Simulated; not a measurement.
# ZrB (Fm-3m): notebook

The runs below take ZrB through band structure, with PBEsol.

Program: an electronic-structure code. These are calculated values, not measurements. Logs are shortened: lines on timing, memory, paths and dates and some standing lists are left out, and cuts for length are marked.

### Step 1. The crystal as given

The structure is cubic, space group Fm-3m (No. 225). Conventional cell: a = 4.650 Å, b = 4.650 Å, c = 4.650 Å, α = 90.00°, β = 90.00°, γ = 90.00°. Zr (site symmetry m-3m) has 6 B at 2.33 Å as nearest neighbours. B (site symmetry m-3m) has 6 Zr at 2.33 Å as nearest neighbours.

### Step 2. Band structure, PBEsol

input.yaml

```yaml
crystal:
  lattice:
    - [0.0, 2.325, 2.325]
    - [2.325, 0.0, 2.325]
    - [2.325, 2.325, 0.0]
  atoms:
    - { symbol: Zr, position: [0.0, 0.0, 0.0] }
    - { symbol: B, position: [0.5, 0.5, 0.5] }
kpoints:
  mp_grid: { grid: [8, 8, 8] }
  band_path:
    path:
      - [0.0, 0.0, 0.0]
      - [0.5, 0.0, 0.5]
      - [0.5, 0.25, 0.75]
      - [0.375, 0.375, 0.75]
      - [0.0, 0.0, 0.0]
      - [0.5, 0.5, 0.5]
      - [0.625, 0.25, 0.625]
      - [0.5, 0.25, 0.75]
    npoints: 12
scf:
  occupations: { method: fermi_dirac, width: 0.05 }
hamiltonian:
  xc: pbesol
  pseudopotentials: { kind: all_electron, lapw: { basis_error: 0.001 } }
output:
  forces: true
  stress: true
  eigenvalues: true
```

Potentials or basis: all-electron LAPW, scalar-relativistic.

Run with:

```
> dft run input.yaml --threads 1 --pin off --max-ram 3072MiB --backend cpu --events-out ev --progress --plain --runs-dir out
```

What it wrote:

```text
Warning: RAYON_NUM_THREADS=1 ignored (pool sized by the plan → 1); use --threads N
LAPW: plane waves up to 8.021 Å⁻¹, error target 1.0e-3 eV per atom; small_component_spin mean_spin; B in spheres of 0.981 Å, 5 of its electrons in bands, Dirac shells []; Zr in spheres of 1.344 Å, 30 of its electrons in bands, Dirac shells [] (how accurate: hamiltonian.pseudopotentials.lapw.basis_error, Limitations)
Engine: dft, aarch64-unknown-linux-gnu
Pseudopotentials: kind: all_electron
Pseudopotential: Zr, LAPW, valence charge 30, lapw/all_electron/scalar/gaussian/Zr, Koelling and Harmon's equation, gaussian nucleus
Pseudopotential: B, LAPW, valence charge 5, lapw/all_electron/scalar/gaussian/B, Koelling and Harmon's equation, gaussian nucleus
Functional definition: PBEsol
  exchange = pbesol_x
  correlation = pbesol_c
Crystal: 2 atoms, lattice volume = 25.136 Å³
Basis set: ecut = 245.14920259864434 eV, 229 PW (Γ), exchange–correlation at level 2
Bands: 22, of which v1, the nominal top of the filled ones, is band 18 counted from 1 (17 counted from 0)
Symmetry: 48 space group operations
Space group: Fm-3m (ITA 225), of the structure as read, at distance tolerance 2.9e-5 Å
k-points: 29 of 512
Non-local potential: Zr, projectors of the file, none
Non-local potential: B, projectors of the file, none
Initial density: superposition of atomic densities (chi_scale 0.1, normalization cell, long waves kept (reshape's long-wave potential 0.00 eV rms))
Initial wavefunctions: plane waves of lowest kinetic energy (no species holds an atomic orbital)
Functional: x = pbesol(κ = 0.804, μ = 0.12345679012345678), c = pbesol(β = 0.046)
iter 1 solved again at ethr=5.03e-3 eV; its pass at ethr=1.00e-1 eV (dr2=1.76e0 eV) is discarded
SCF iter   1: F=—  HF=-98546.107763 eV  |F-HF|=—  |Δ(HF+E_count)|=         —  Δρ=7.02e-2  dr2=1.76e0  ethr=5.03e-3  ⟨swp⟩=2.0  Hψ=4120  notcnv=0
preconditioner: auto → Kerker (q_TF=auto, 2.883 Å⁻¹)  [metal: Δε(μ)=0.095 eV  Ē_g=18.166 eV  σ=0.050 eV  W_gap=0.42  n_scr=14 (ndim 8)  ℏωp=26.7 eV  f_vac=0.000  D(μ)=1.05/eV (n_scr^D=14)]
SCF iter   2: F=—  HF=-98545.442589 eV  |F-HF|=—  |Δ(HF+E_count)|=   6.65e-1  Δρ=2.83e-2  dr2=2.93e-1  ethr=5.03e-3  ⟨swp⟩=2.7  Hψ=1769  notcnv=0
SCF iter   3: F=—  HF=-98545.385430 eV  |F-HF|=—  |Δ(HF+E_count)|=   5.72e-2  Δρ=1.39e-2  dr2=7.23e-2  ethr=8.37e-4  ⟨swp⟩=2.0  Hψ=1965  notcnv=0
iter 4 solved again at ethr=2.03e-6 eV; its pass at ethr=2.07e-4 eV (dr2=7.12e-4 eV) is discarded
SCF iter   4: F=—  HF=-98545.378091 eV  |F-HF|=—  |Δ(HF+E_count)|=         —  Δρ=1.91e-3  dr2=7.14e-4  ethr=2.03e-6  ⟨swp⟩=2.1  Hψ=3233  notcnv=0
the basis was enlarged: its passes take 141.0 KiB over the memory plan, 1 of 1 planned eigensolver slots
SCF iter   5: F=—  HF=-98545.377029 eV  |F-HF|=—  |Δ(HF+E_count)|=   1.06e-3  Δρ=1.04e-3  dr2=2.90e-4  ethr=2.03e-6  ⟨swp⟩=2.0  Hψ=1841  notcnv=0
SCF iter   6: F=—  HF=-98545.377012 eV  |F-HF|=—  |Δ(HF+E_count)|=   1.66e-5  Δρ=3.84e-4  dr2=5.03e-5  ethr=8.28e-7  ⟨swp⟩=2.0  Hψ=1841  notcnv=0
SCF iter   7: F=—  HF=-98545.377006 eV  |F-HF|=—  |Δ(HF+E_count)|=   5.69e-6  Δρ=6.93e-5  dr2=1.48e-6  ethr=1.44e-7  ⟨swp⟩=2.0  Hψ=1841  notcnv=0
SCF iter   8: F=-98545.377006 eV  HF=-98545.377006 eV  |F-HF|=3.90e-8  |Δ(HF+E_count)|=   3.97e-7  Δρ=1.81e-5  dr2=7.53e-8  ethr=4.23e-9  ⟨swp⟩=2.7  Hψ=1876  notcnv=0
SCF 1 converged in 8 iterations: F = -98545.377006 eV  dr2 = 7.53e-8
NSCF: frozen V_eff on 85 k-points
SCF converged after 8 iterations
Free energy (F): -98545.377006 eV
Harris-Foulkes:  -98545.377006 eV  (|F-HF|=3.90e-8)
Internal energy: -98545.365466 eV  (E = F + TS)
E sigma→0 (E₀):  -98545.371236 eV
Entropy (-TS):   -0.011540 eV (-5.770 meV/atom)
Fermi energy:    16.195297 eV
--- Per-component energies (eV) ---
  E_band       = -4342.551435
  E_kinetic    = 101767.606024
  E_xc         = -3165.525898
  E_electrostatic = -197147.445592  (all electrons and nuclei)
  E_smearing   = -0.011540  (= −TS)
  E_closure    = 0.000000  (closes the sum)
  E_atoms      = -98529.939280  (free atoms, spherical and without spin; not in F)
  Σ components = -98545.377006   (vs F -98545.377006, Δ=0.00e0)
  Basis errors (estimates in eV, not in F): energy 3.8e-4 per atom: plane waves 3.5e-4 (1.9e-4 summed), levels above the bands 3.8e-36, relativity 7.5e-9, radial functions 3.5e-5, core shells 1.4e-12; eigenvalues (radial functions only) 3.9e-6; not estimated: angular momenta, meshes, grids; target (lapw.basis_error) 1.0e-3; muffin-tin radii B 0.981 Å, Zr 1.344 Å
--- Forces (eV/Å), atoms counted from 1 ---
  atom   1  Zr    -0.00000000     0.00000000    -0.00000000
  atom   2  B      0.00000000     0.00000000    -0.00000000
  max |Σ_I F_I| component: 3.09e-30 eV/Å
--- Stress (GPa, compression-positive) ---
       29.609313      -0.000000      -0.000000
       -0.000000      29.609313      -0.000000
       -0.000000      -0.000000      29.609313
  P = ⅓ Tr σ = 29.6093 GPa (296.093 kbar)
--- Band table (eV; the first three rows and the last of 29) ---
  k-point 0: bands = ["-379.6043", "-292.7337", "-292.7337", "-292.7337", "-154.2125", "-150.1665", "-150.1665", "-150.1665", "-150.1524", "-150.1524", "-30.4809", "-8.2548", "-8.2548", "-8.2548", "7.8677", "18.0652", "18.0652", "18.0652", "19.8726", "19.8726", "20.0287", "20.0287"]
  k-point 1: bands = ["-379.6043", "-292.7337", "-292.7337", "-292.7337", "-154.2125", "-150.1665", "-150.1665", "-150.1665", "-150.1524", "-150.1524", "-30.4632", "-8.4069", "-8.2689", "-8.2689", "8.2907", "16.9915", "17.5077", "17.5077", "18.7953", "18.7953", "20.5106", "22.5024"]
  k-point 2: bands = ["-379.6043", "-292.7337", "-292.7337", "-292.7337", "-154.2125", "-150.1665", "-150.1665", "-150.1665", "-150.1524", "-150.1524", "-30.4202", "-8.7583", "-8.3028", "-8.3028", "9.3987", "15.3021", "16.0428", "16.0428", "19.7376", "19.7376", "21.0970", "25.3790"]
  k-point 28: bands = ["-379.6043", "-292.7337", "-292.7337", "-292.7337", "-154.2125", "-150.1665", "-150.1665", "-150.1665", "-150.1524", "-150.1524", "-30.3174", "-8.8643", "-8.8643", "-8.6032", "10.7285", "15.2014", "15.2014", "15.2130", "21.3794", "21.3794", "23.1213", "24.5187"]
```

Run time: 7.7 s. Hardware: 1 thread of Arm Neoverse V2, shared host; peak memory 0.24 GiB.

Results:

```
Free energy             : -98545.3770 eV
Pressure                : 29.6 GPa
Band gap along the path : none (metal or under the smearing width)
```

Levels at the corners of the path, in eV from the Fermi level:
```
point  band 15  band 16  band 17  band 18  band 19  band 20  band 21  band 22
    Γ    -8.33     1.87     1.87     1.87     3.68     3.68     3.83     3.83
    X    -6.48    -1.18    -0.30     2.56     2.56     5.47     6.91     6.91
    W    -5.47    -0.99    -0.99    -0.98     5.18     5.18     6.93     8.32
    K    -5.64    -1.77    -0.73     0.27     3.18     6.02     7.27     9.25
    Γ    -8.33     1.87     1.87     1.87     3.68     3.68     3.83     3.83
    L    -4.23    -3.56    -1.43    -1.43     5.75     5.75     7.35     8.22
    U    -5.64    -1.77    -0.73     0.27     3.18     6.02     7.27     9.25
    W    -5.47    -0.99    -0.99    -0.98     5.18     5.18     6.93     8.32
```

Caveat: the k mesh is thin for a metal, which can move the energy by tens of meV per atom; the pressure on the cell as given is tens of GPa.

### Step 3. Band structure, PBEsol, spin-orbit coupling, no magnetisation

input.yaml, as its differences from that of step 2:

```diff
@@ -26,2 +26,5 @@
   pseudopotentials: { kind: all_electron, lapw: { basis_error: 0.001 } }
+magnetization:
+  noncollinear: true
+  spin_orbit: true
 output:
```

Potentials or basis: all-electron LAPW, relativistic spinors.

Run with:

```
> dft run input.yaml --threads 1 --pin off --max-ram 3072MiB --backend cpu --events-out ev --progress --plain --runs-dir out
```

It took 68 s on 1 thread of Arm Neoverse V2, shared host; peak memory 0.37 GiB.

It converged, with:

| Quantity | Value |
| --- | --- |
| Free energy | -98556.9814 eV |
| Pressure | 29.5 GPa |
| Band gap along the path | none (metal or under the smearing width) |

Levels at the corners of the path, in eV from the Fermi level:
| point | band 32 | band 33 | band 34 | band 35 | band 36 | band 37 | band 38 | band 39 | band 40 | band 41 |
| --- | --- | --- | --- | --- | --- | --- | --- | --- | --- | --- |
| Γ | 1.85 | 1.85 | 1.85 | 1.92 | 1.92 | 3.68 | 3.68 | 3.68 | 3.68 | 3.79 |
| X | -1.18 | -0.31 | -0.31 | 2.48 | 2.48 | 2.63 | 2.63 | 5.47 | 5.47 | 6.87 |
| W | -1.07 | -0.99 | -0.99 | -0.91 | -0.91 | 5.17 | 5.17 | 5.20 | 5.20 | 6.93 |
| K | -1.78 | -0.73 | -0.73 | 0.28 | 0.28 | 3.19 | 3.19 | 6.02 | 6.02 | 7.27 |
| Γ | 1.85 | 1.85 | 1.85 | 1.92 | 1.92 | 3.68 | 3.68 | 3.68 | 3.68 | 3.79 |
| L | -3.56 | -1.44 | -1.44 | -1.41 | -1.41 | 5.74 | 5.74 | 5.75 | 5.75 | 7.36 |
| U | -1.78 | -0.73 | -0.73 | 0.28 | 0.28 | 3.19 | 3.19 | 6.02 | 6.02 | 7.27 |
| W | -1.07 | -0.99 | -0.99 | -0.91 | -0.91 | 5.17 | 5.17 | 5.20 | 5.20 | 6.93 |

Caveat: the k mesh is thin for a metal, which can move the energy by tens of meV per atom; the pressure on the cell as given is tens of GPa.
